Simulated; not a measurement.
BaAlSiH: where the heat goes in a short trajectory

All numbers below come from DFT PBE, scalar-relativistic, plane waves, PAW. Cutoff 420 eV, shifted (0.5, 0.5, 0.5 steps) 2×2×2 k-points, Fermi–Dirac smearing of 0.26 eV. The mesh is coarse. No spin polarisation.

16 atoms start on the lattice sites below (V = 383.6 Å³, 1.12 times the source cell's; static pressure -4.91 GPa, largest force component 0.20 eV/Å) with velocities drawn for 3000 K; Langevin thermostat aiming at the same temperature, at which the real crystal may have melted, fixed cell, 43 steps of 0.5 fs.

```yaml
crystal:
  lattice:
    - [4.50109, 0.00000, -5.46515]
    - [4.50109, 0.00000, 5.46515]
    - [0.00000, -7.79612, 0.00000]
  atoms:
    - { symbol: Ba, position: [0.74978, 0.75022, 0.50000] }
    - { symbol: Ba, position: [0.49978, 0.50022, 0.00000] }
    - { symbol: Ba, position: [0.24978, 0.25022, 0.50000] }
    - { symbol: Ba, position: [0.99978, 0.00022, 0.00000] }
    - { symbol: Al, position: [0.26738, 0.73262, 0.33333] }
    - { symbol: Al, position: [0.01738, 0.48262, 0.83333] }
    - { symbol: Al, position: [0.76738, 0.23262, 0.33333] }
    - { symbol: Al, position: [0.51738, 0.98262, 0.83333] }
    - { symbol: Si, position: [0.97885, 0.52115, 0.16667] }
    - { symbol: Si, position: [0.72885, 0.27115, 0.66667] }
    - { symbol: Si, position: [0.47885, 0.02115, 0.16667] }
    - { symbol: Si, position: [0.22885, 0.77115, 0.66667] }
    - { symbol: H, position: [0.43255, 0.56746, 0.33333] }
    - { symbol: H, position: [0.18255, 0.31745, 0.83333] }
    - { symbol: H, position: [0.93254, 0.06746, 0.33333] }
    - { symbol: H, position: [0.68254, 0.81745, 0.83333] }
```

```
t (fs) T (K) kinetic energy (meV/atom) potential energy over the first frame (meV/atom) P with the kinetic part (GPa)
   0.0   2812                      363.5                                               0.0                          -3.29
   1.5   2669                      345.0                                               7.6                          -3.46
   3.0   2624                      339.1                                              23.2                          -3.42
   4.5   2283                      295.1                                              44.1                          -3.45
   6.0   2143                      277.0                                              66.5                          -3.31
   7.5   2176                      281.3                                              86.4                          -3.08
   9.0   2068                      267.4                                              98.2                          -2.96
  10.5   1847                      238.7                                             105.1                          -2.93
  12.0   1946                      251.6                                             106.8                          -2.74
  13.5   1856                      239.9                                             104.2                          -2.68
  15.0   1719                      222.2                                             104.5                          -2.57
  16.5   2033                      262.8                                             110.5                          -2.14
  18.0   2013                      260.2                                             125.5                          -1.82
  19.5   2115                      273.4                                             146.3                          -1.43
  21.0   2266                      292.9                                             156.2                          -1.22
```

T counts 3N degrees of freedom. Means over every step of the second half, not only the rows shown: T = 1970 K, kinetic energy 254.7 meV/atom, potential energy 121.3 meV/atom, P = -2.13 GPa.

Problem. Does the potential energy follow equipartition for harmonic vibrations?

Solution. In a harmonic crystal each vibration holds as much potential as kinetic energy on average; T is counted on all 3N degrees of freedom here, and the thermostat also drives the centre of mass, which has no potential energy, so the share is (N − 1)/N of the kinetic energy, 238.8 meV/atom. The run has 121.3, a ratio of 0.51. The deficit can mean that slow modes haven't yet taken up their share, that the thermostat is still feeding kinetic energy, or that the atoms found a lower arrangement than the start. So short a run gives a rough mean. T is still well under the temperature that the thermostat aims for. Electronic entropy is part of the potential energy at this smearing.

Problem. Split the rise of pressure into the kinetic part and the rest. Can a thermal Grüneisen parameter be estimated?

Solution. The program counts the kinetic part as N k_B T/V = 1.13 GPa. The pressure lies 2.78 GPa over the static one in all, so the forces add 1.64 GPa. The potential energy lies far under its harmonic share, so slow or unstable modes may dominate and no γ is drawn.

Wall-clock times with 16 atoms in the input: PBE single point, 3.9 s; PBE dynamics run, 2.5 min. They ran on 4 threads (processor not recorded). Launch command: `dft run input.yaml --threads 4 --pin off --max-ram 5120MiB --backend cpu --events-out ev --progress --plain --runs-dir out`. The times give a sense of scale, and aren't a controlled comparison. The program was a development build.
